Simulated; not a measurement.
## TaSe₂: do energies and stresses tell the same story?

These are results of an electronic-structure code, DFT PBE+D3(BJ), scalar-relativistic, plane waves, PAW, not measurements.

Settings: cutoff 420 eV, Γ-centred mesh 15×15×8 on the computed 3-atom cell, Gaussian smearing of 0.10 eV; no spin polarisation.

Relaxed cell: P-3m1, a = 3.440 Å, b = 3.440 Å, c = 6.146 Å, α = 90.00°, β = 90.00°, γ = 120.00°, 3 atoms in the primitive cell.

Energies at zero smearing and pressures from the stress tensor, at volumes with shape and atoms relaxed:
```tsv
V (Å³/atom)	E − E(first) (meV/atom)	P (GPa)
18.478	0.00	9.47
19.108	-30.49	6.18
19.738	-49.37	3.56
20.368	-59.11	1.51
20.998	-61.86	-0.01
21.628	-59.37	-1.15
22.258	-53.16	-1.92
23.098	-41.22	-2.49
```

Q: Check P = −dE/dV between neighbouring volumes, and get the bulk modulus from the pressures alone.

A: With 1 eV/Å³ = 160.2 GPa:
```json
{"middle V (Å³/atom)": "18.793", "−ΔE/ΔV (GPa)": "7.755", "mean P (GPa)": "7.826"}
{"middle V (Å³/atom)": "19.423", "−ΔE/ΔV (GPa)": "4.802", "mean P (GPa)": "4.870"}
{"middle V (Å³/atom)": "20.053", "−ΔE/ΔV (GPa)": "2.478", "mean P (GPa)": "2.536"}
{"middle V (Å³/atom)": "20.683", "−ΔE/ΔV (GPa)": "0.697", "mean P (GPa)": "0.752"}
{"middle V (Å³/atom)": "21.313", "−ΔE/ΔV (GPa)": "-0.631", "mean P (GPa)": "-0.578"}
{"middle V (Å³/atom)": "21.943", "−ΔE/ΔV (GPa)": "-1.579", "mean P (GPa)": "-1.532"}
{"middle V (Å³/atom)": "22.678", "−ΔE/ΔV (GPa)": "-2.278", "mean P (GPa)": "-2.206"}
```

The two differ by 0.07 GPa at most. The mean of two end pressures misses the average over a step by about ΔV² P″/12, up to 0.06 GPa here; with that taken off 0.03 GPa remains. The stress is the derivative of the free energy, not of the energy at zero smearing, and with free energies 0.01 GPa remains. Around V = 20.998 Å³/atom, the two neighbours give B = −V ΔP/ΔV = 20.998 × 2.66 / 1.260 = 44.3 GPa, against B0 = 43.5 GPa from the Birch–Murnaghan fit of the energies, which describes these points poorly (B0' = 9.1).

Spin–orbit coupling is left out, which can shift energies with elements as heavy as these. Spin polarisation was left out, and a magnetic state may lie lower.

Wall times with 3 atoms in the input, where recorded: PBE+D3(BJ) cell relaxation, 38 s; PBE+D3(BJ) single point, 91 s; PBE+D3(BJ) fixed-volume relaxation (7 runs), 84 s to 1.7 min each. They ran on one thread of Arm Neoverse V1. Launch command: `dft run input.yaml --threads 1 --pin off --max-ram 2560MiB --backend cpu --events-out ev --progress --plain --runs-dir out`. The times give a sense of scale, and aren't a controlled comparison. The hosts were shared, so the times are rough. The program was a development build.
